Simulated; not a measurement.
# Gradients around a point defect in BaTiO3 with arsenic replacing O

Defect: arsenic replacing O, cell charge -1, 40 atoms; a supercell of BaTiO3 (cubic perovskite type, Pm-3m) built from a measured structure from the Crystallography Open Database (COD), with the ions relaxed around the defect (PBE).

Space group P4/mmm (No. 123); a = 8.0120, c = 8.0120 Å.

| site | Wyckoff | site symmetry | x | y | z |
| --- | --- | --- | --- | --- | --- |
| Ba1 | 4j | m.2m | 0.2593 | 0.2593 | 0.0000 |
| Ba5 | 4k | m.2m | 0.2528 | 0.2528 | 0.5000 |
| Ti9 | 2g | 4mm | 0.0000 | 0.0000 | 0.7269 |
| Ti10 | 4i | 2mm. | 0.0000 | 0.5000 | 0.7465 |
| Ti12 | 2h | 4mm | 0.5000 | 0.5000 | 0.7478 |
| As | 1a | 4/mmm | 0.0000 | 0.0000 | 0.0000 |
| O18 | 2f | mmm. | 0.0000 | 0.5000 | 0.0000 |
| O20 | 1c | 4/mmm | 0.5000 | 0.5000 | 0.0000 |
| O21 | 1b | 4/mmm | 0.0000 | 0.0000 | 0.5000 |
| O22 | 2e | mmm. | 0.0000 | 0.5000 | 0.5000 |
| O24 | 1d | 4/mmm | 0.5000 | 0.5000 | 0.5000 |
| O25 | 8s | .m. | 0.2563 | 0.0000 | 0.7350 |
| O26 | 8t | .m. | 0.2527 | 0.5000 | 0.7500 |

One atom of each set is listed.

All values are calculated (DFT, PBE, plane waves and PAW, scalar-relativistic, 420 eV cutoff, Γ-centred 3×3×3 k-points, Fermi–Dirac smearing 0.01 eV, cell charge -1), not measured.

C_Q = eQV_zz/h, which is 24.18 MHz for Q = 1 b and V_zz = 10²¹ V/m²; η = (V_xx − V_yy)/V_zz.

Moments used: Q(75As) = 311.0 mb; Q(47Ti) = 302.0 mb; Q(137Ba) = 236.0 mb; Q(17O) = -25.58 mb.

The last gradient column comes from a run on the pure host: its own cell of 5 atoms at the same lattice, PBE, 8×8×8 k-points, ions relaxed with PBE. Small differences can come from the two k-meshes.

Task: List the sites by distance from the defect with their parameters.

Result: The run is not spin-polarised.

```
site  atoms alike  distance (Å)  V_zz (10²¹ V/m²)     η  C_Q (MHz)  V_zz (η) in the pure host
  As            1          0.00            -17.24  0.00       -130              O 2.60 (0.00)
 Ti9            2          2.19            -11.86  0.00      -86.6                       0.00
 Ba1            4          2.94             -3.61  0.18      -20.6                       0.00
 O25            8          2.95              2.23  0.71      -1.38                2.60 (0.00)
 O18            2          4.01              2.61  0.58      -1.62                2.60 (0.00)
 O21            1          4.01             -1.63  0.00       1.01                2.60 (0.00)
Ti10            4          4.49             -3.56  0.85      -26.0                       0.00
 O26            8          4.92              2.63  0.41      -1.63                2.60 (0.00)
 Ba5            4          4.92              2.20  0.11       12.5                       0.00
Ti12            2          6.01              1.40  0.00       10.2                       0.00
 O24            1          6.94              2.59  0.00      -1.60                2.60 (0.00)
```

The nearest sites are listed, then the nearest (where missing) and the farthest of each element: 11 of 13 sites, with |V_zz| up to 3.52 on the others.

Against the pure host, among the host's own atoms, the gradient tensor moves most on Ti9 at 2.19 Å, by 11.86 along its most changed direction (V_zz from 0.00 to -11.86); on O24, the farthest listed (6.94 Å), it moves by 0.01. On O21 the defect's part outweighs the host's, and V_zz turns sign along the same axis.

The impurity has 2 Ti at 2.19 Å, angle 180°; also 4 Ba at 2.94 Å.

The defect repeats with the cell of 40 atoms, so it feels its images. O18, O21, Ti10, O26, Ba5, Ti12 and O24 lie about as near to a second image as to the first, so V_zz and η there (zeros too) aren't those beside a lone defect. The relaxation keeps the site symmetry 4/mmm of the start, so the impurity can't leave its site, and an angle of 180° at it is imposed, not found; a start off the site could end lower. The gap on the mesh is only 0.20 eV, so the electronic state itself may be unsound. This high-symmetry form of BaTiO3 is unstable when cold, to polar off-centring of Ti. The symmetry of the cell holds that distortion back, wholly or in part, and it would change the field gradients, the more the larger the distortion. A uniform background compensates the cell's charge. Without spin–orbit coupling (the program notes it for Ba) the gradients can shift by some per cent, and by up to a factor of two as the program warns. The cell keeps the host's lattice, and with the defect in it the PBE pressure is 8 GPa (in a charged cell this depends on the convention for the mean potential).

Of two timed runs behind this (inputs of 5 to 40 atoms), the shorter needed 13 s of wall time and the longer 5.2 min, on one thread of Arm Neoverse N1 or Arm Neoverse V1. Launch command: `dft run input.yaml --threads 1 --pin off --max-ram 3072MiB --backend cpu --events-out ev --progress --plain --runs-dir out`. The machines were shared, so the times are rough. The program was a development build.
